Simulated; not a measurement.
**Nb₂O₅: random displacements**

All numbers below come from DFT PBEsol, scalar-relativistic, plane waves, PAW. The runs took a 420 eV cutoff, a Γ-centred 8×8×8 mesh and Gaussian smearing (0.05 eV). No spin polarisation. Energies are free energies at this smearing, counted from the undisturbed cell; pressure is positive in compression.

Reference structure (relaxed at this level; it needn't be the usual structure):

```yaml
crystal:
  lattice:
    - [6.43409, -1.91020, 0.01018]
    - [6.43409, 1.91020, 0.01018]
    - [-0.05191, 0.00000, 3.95799]
  atoms:
    - { symbol: Nb, position: [0.85338, 0.85338, 0.93762] }
    - { symbol: Nb, position: [0.14662, 0.14662, 0.06238] }
    - { symbol: O, position: [0.85114, 0.85114, 0.48675] }
    - { symbol: O, position: [0.14886, 0.14886, 0.51325] }
    - { symbol: O, position: [0.00000, 0.00000, 0.00000] }
    - { symbol: O, position: [0.68485, 0.68485, 0.00376] }
    - { symbol: O, position: [0.31515, 0.31515, 0.99624] }
```

The atoms are displaced (Å, in the unstrained cell):

```csv
atom,ux,uy,uz
Nb1,-0.025,0.010,-0.027
Nb2,0.132,0.061,-0.062
O3,-0.106,0.075,0.152
O4,-0.019,-0.091,-0.045
O5,-0.060,-0.102,0.030
O6,0.093,0.051,-0.057
O7,-0.014,-0.005,0.009
```

The cell is not strained.

Task: What are the energy change, the stress and the forces?

Result: ΔE = 150.0 meV/atom; stress (xx, yy, zz, yz, xz, xy; compression positive) (0.85, 7.22, 19.13, -0.02, -0.39, -0.23) GPa; gap on the mesh 2.14 eV.
```
atom Fx (eV/Å) Fy Fz
 Nb1       2.49  -0.46   7.06
 Nb2      -3.01  -0.43   0.58
  O3      -0.20   0.08  -8.01
  O4       0.29   0.59  -0.37
  O5       1.91   0.36  -0.03
  O6      -1.43  -0.92   0.37
  O7      -0.05   0.77   0.40
```

Cost: 1 run of about 0.73 core-minutes, on Intel Xeon 6975P-C (Granite Rapids) (shared hosts).